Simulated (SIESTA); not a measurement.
Crystal: NiS.

```
Ni S
1.0
     3.42500    0.00000    0.00000
    -1.71250    2.96614    0.00000
     0.00000    0.00000    5.34000
Ni S
2 2
Direct
  0.00000 0.00000 0.50000
  0.00000 0.00000 0.00000
  0.66667 0.33333 0.75000
  0.33333 0.66667 0.25000
```

Base run:

```yaml
Program: SIESTA 5.4.2
Functional: PBEsol
Potentials_or_basis: PseudoDojo 0.4 standard (PBEsol files)
Basis: TZP (energy shift 0.002 Ry)
Grid_cutoff: 800 Ry
Energy_shift: 0.002 Ry
k_mesh: 7 × 7 × 4
Occupations: fermi-dirac, width 0.05 eV
Spin: collinear spin, ferromagnetic start
Starting_moments: "[1.0, 1.0, 0.0, 0.0] μB"
```

Its results: band gap on the k mesh none (metal or under the smearing width); pressure -8.3 GPa; net moment 0.00 μB per cell.

Problem. The run is repeated on the same cell with these changes: functional from PBEsol to LDA; potentials or basis from PseudoDojo 0.4 standard (PBEsol files) to PseudoDojo 0.4 standard (LDA files). What comes out?

Solution. Band gap on the k mesh none (metal or under the smearing width); pressure -12.4 GPa; net moment 0.00 μB per cell.

Caveats: semicore shells carry a single zeta, which can move pressures by several GPa and volumes by a few percent; the basis of atomic orbitals isn't converged, which shifts pressures, moduli and gaps.

Not every run made on this cell is shown here.

Of two timed runs behind this (inputs of 4 atoms), the shorter took 3 min of wall time and the longer 3.3 min, on one thread of Intel Xeon Platinum 8488C (Sapphire Rapids). The hosts were shared with other jobs.
